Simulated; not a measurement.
The system is TaCo3.

```
CELL_PARAMETERS angstrom
3.67000 0.00000 0.00000
0.00000 3.67000 0.00000
0.00000 0.00000 3.67000
ATOMIC_POSITIONS crystal
Ta 0.00000 0.00000 0.00000
Co 0.50000 0.50000 0.00000
Co 0.50000 0.00000 0.50000
Co 0.00000 0.50000 0.50000
```

Base run:

- Program: an electronic-structure code
- Functional: PBEsol
- Potentials or basis: built-in PAW
- Cutoff: 420 eV (not typed: the program's choice for these potentials)
- k mesh: 6 × 6 × 6
- Occupations: fermi-dirac, width 0.05 eV
- Spin: collinear spin, ferromagnetic start
- Starting moments: [0.0, 0.5, 0.5, 0.5] μB
- Fixed moment: 1.5 μB

Its results: pressure -14.0 GPa; site moments Ta -0.16; Co +0.61 μB.

Q: After a change of settings the same cell gave: pressure -1.0 GPa; site moments Ta +0.03; Co +1.47 μB. Which change was it?
A. fixed moment from 1.5 μB to 6 μB; moments at the start from [0.0, 0.5, 0.5, 0.5] to [0.0, 2.0, 2.0, 2.0]
B. fixed moment from 1.5 μB to 7.5 μB; moments at the start from [0.0, 0.5, 0.5, 0.5] to [0.0, 2.5, 2.5, 2.5]
C. fixed moment from 1.5 μB to 4.5 μB; moments at the start from [0.0, 0.5, 0.5, 0.5] to [0.0, 1.5, 1.5, 1.5]
D. fixed moment from 1.5 μB to 3 μB; moments at the start from [0.0, 0.5, 0.5, 0.5] to [0.0, 1.0, 1.0, 1.0]

A: C.

Caveats: the total moment is fixed, so each spin has its own Fermi level; the PAW data sets come from PBE, with cores solved anew for the run's functional, which leaves a small shift of forces and pressure; the thresholds are loose for stress.

Run times: 7 timed runs behind this (PBEsol single point; inputs of 4 atoms) took 1.6 to 2.2 s of wall time each (median 1.9 s), on 2 threads of Intel Xeon 6975P-C (Granite Rapids). Launch command: `dft run input.yaml --threads 2 --pin off --max-ram 5632MiB --backend cpu --events-out ev --progress --plain --runs-dir out`. The hosts were shared, so the times are rough. The program was a development build.
